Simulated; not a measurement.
## BrCl: levels along high-symmetry lines

```
CELL_PARAMETERS angstrom
4.02554 -2.51507 0.00000
4.02554 2.51507 0.00000
0.00000 0.00000 7.82112
ATOMIC_POSITIONS crystal
Br 0.00614 0.99386 0.62652
Br 0.99386 0.00614 0.12652
Cl 0.71749 0.28251 0.37348
Cl 0.28251 0.71749 0.87348
```

Atoms are numbered in the order listed.

The cell is the one relaxed in the Materials Project (mp-1066781), not relaxed further here; entries there can be hypothetical.

Method: DFT, r2SCAN, all-electron LAPW, scalar-relativistic.

Sampling and basis: a Γ-centred 7×7×4 k mesh, Fermi–Dirac smearing of 0.02 eV, basis error target 1 meV/atom, no spin polarisation.

Points in fractions of the reciprocal vectors of this cell: Γ (0, 0, 0), Y (0.5, 0.5, 0), F0 (0.652, 0.348, 0), Δ0 (0.348, -0.348, 0), Z (0, 0, -0.5), B0 (0.348, -0.348, -0.5), G0 (0.652, 0.348, -0.5), T (0.5, 0.5, -0.5). The path joins them by straight lines in the order Γ–Y–F0–Δ0–Γ–Z–B0–G0–T; legs that retrace an earlier one aren't tabulated. Energies are in eV from the top of the valence band.

Q: Metal or insulator at this level of theory?

A: An insulator or semiconductor: gap 2.09 eV, indirect from Y (0.5, 0.5, 0) to the line Γ–Z (0, 0, -0.5).

Q: Tabulate bands 36 to 43, counted from the lowest band of the run, along the path.

A: 
```csv
k (1/Å),point,band 36,band 37,band 38,band 39,band 40,band 41,band 42,band 43
0.00,Γ,-1.96,-1.56,-1.05,-0.96,-0.13,2.12,3.09,6.09
0.11,,-1.98,-1.55,-1.07,-0.96,-0.12,2.12,3.09,6.19
0.22,,-2.03,-1.55,-1.13,-0.97,-0.11,2.13,3.09,6.49
0.33,,-2.07,-1.55,-1.23,-0.98,-0.08,2.14,3.08,6.95
0.45,,-2.08,-1.56,-1.33,-0.99,-0.05,2.14,3.07,7.48
0.56,,-2.09,-1.59,-1.42,-0.99,-0.02,2.15,3.06,7.92
0.67,,-2.09,-1.61,-1.49,-1.00,-0.01,2.15,3.06,8.11
0.78,Y,-2.09,-1.62,-1.51,-1.00,0.00,2.16,3.05,8.15
0.83,,-2.09,-1.61,-1.51,-1.00,0.00,2.15,3.06,8.17
0.89,,-2.08,-1.57,-1.50,-1.01,-0.01,2.15,3.06,8.22
0.94,,-2.08,-1.53,-1.49,-1.01,-0.02,2.15,3.06,8.32
1.00,,-2.07,-1.48,-1.48,-1.02,-0.03,2.15,3.07,8.44
1.05,,-2.06,-1.45,-1.45,-1.03,-0.05,2.15,3.09,8.58
1.11,,-2.04,-1.43,-1.43,-1.05,-0.06,2.16,3.10,8.73
1.16,F0,-2.03,-1.42,-1.40,-1.07,-0.08,2.18,3.12,8.71
1.29,,-2.01,-1.43,-1.36,-1.09,-0.11,2.21,3.15,8.25
1.42,,-1.99,-1.44,-1.33,-1.08,-0.15,2.23,3.17,7.77
1.56,,-1.98,-1.44,-1.32,-1.06,-0.18,2.24,3.18,7.50
1.69,,-1.98,-1.44,-1.32,-1.06,-0.18,2.24,3.18,7.50
1.82,,-1.99,-1.44,-1.33,-1.08,-0.15,2.23,3.17,7.77
1.95,,-2.01,-1.43,-1.36,-1.09,-0.11,2.21,3.15,8.25
2.08,Δ0,-2.03,-1.42,-1.40,-1.07,-0.08,2.18,3.12,8.71
2.21,,-1.99,-1.45,-1.33,-1.11,-0.12,2.22,3.16,8.38
2.33,,-1.98,-1.46,-1.26,-1.13,-0.15,2.24,3.19,7.78
2.45,,-1.99,-1.40,-1.19,-1.09,-0.17,2.20,3.17,7.24
2.58,,-2.02,-1.36,-1.13,-1.03,-0.17,2.13,3.14,6.78
2.70,,-1.99,-1.39,-1.08,-0.98,-0.15,2.10,3.11,6.41
2.83,,-1.97,-1.50,-1.05,-0.96,-0.14,2.11,3.10,6.17
2.95,Γ,-1.96,-1.56,-1.05,-0.96,-0.13,2.12,3.09,6.09
3.01,,-1.97,-1.51,-1.03,-0.95,-0.14,2.11,3.07,6.11
3.06,,-2.02,-1.39,-0.97,-0.94,-0.16,2.10,2.99,6.17
3.12,,-2.10,-1.25,-0.93,-0.89,-0.20,2.09,2.87,6.27
3.18,,-2.18,-1.13,-0.91,-0.79,-0.26,2.10,2.73,6.40
3.24,,-2.26,-1.02,-0.89,-0.69,-0.33,2.13,2.58,6.56
3.29,,-2.35,-0.95,-0.89,-0.59,-0.41,2.20,2.43,6.73
3.35,Z,-2.37,-0.91,-0.91,-0.50,-0.50,2.30,2.30,6.91
3.48,,-2.42,-0.86,-0.86,-0.50,-0.50,2.33,2.33,6.95
3.60,,-2.46,-0.74,-0.74,-0.53,-0.53,2.42,2.42,7.10
3.72,,-2.50,-0.59,-0.59,-0.56,-0.56,2.51,2.51,7.38
3.85,,-2.56,-0.58,-0.58,-0.47,-0.47,2.56,2.56,7.80
3.97,,-2.64,-0.60,-0.60,-0.42,-0.42,2.57,2.57,8.33
4.10,,-2.73,-0.60,-0.60,-0.47,-0.47,2.55,2.55,8.88
4.22,B0,-2.77,-0.60,-0.60,-0.58,-0.58,2.50,2.50,9.28
4.35,,-2.73,-0.60,-0.60,-0.51,-0.51,2.53,2.53,8.85
4.48,,-2.64,-0.61,-0.61,-0.45,-0.45,2.56,2.56,8.38
4.61,,-2.58,-0.62,-0.62,-0.42,-0.42,2.57,2.57,8.12
4.75,,-2.58,-0.62,-0.62,-0.42,-0.42,2.57,2.57,8.12
4.88,,-2.64,-0.61,-0.61,-0.45,-0.45,2.56,2.56,8.38
5.01,,-2.73,-0.60,-0.60,-0.51,-0.51,2.53,2.53,8.85
5.14,G0,-2.77,-0.60,-0.60,-0.58,-0.58,2.50,2.50,9.28
5.19,,-2.71,-0.65,-0.65,-0.59,-0.59,2.46,2.46,9.33
5.25,,-2.65,-0.71,-0.71,-0.59,-0.59,2.43,2.43,9.32
5.30,,-2.58,-0.77,-0.77,-0.58,-0.58,2.39,2.39,9.31
5.36,,-2.53,-0.83,-0.83,-0.58,-0.58,2.35,2.35,9.30
5.41,,-2.48,-0.87,-0.87,-0.58,-0.58,2.32,2.32,9.30
5.47,,-2.46,-0.89,-0.89,-0.58,-0.58,2.30,2.30,9.30
5.52,T,-2.45,-0.90,-0.90,-0.58,-0.58,2.29,2.29,9.30
```

Timing: the run behind this (4 atoms in its input) needed 99 s (wall time) on one thread of Intel Xeon 6975P-C (Granite Rapids). Command: `dft run input.yaml --threads 1 --pin off --max-ram 4096MiB --backend cpu --events-out ev --progress --plain --runs-dir out`. The host was shared with other jobs. The program was a development build.
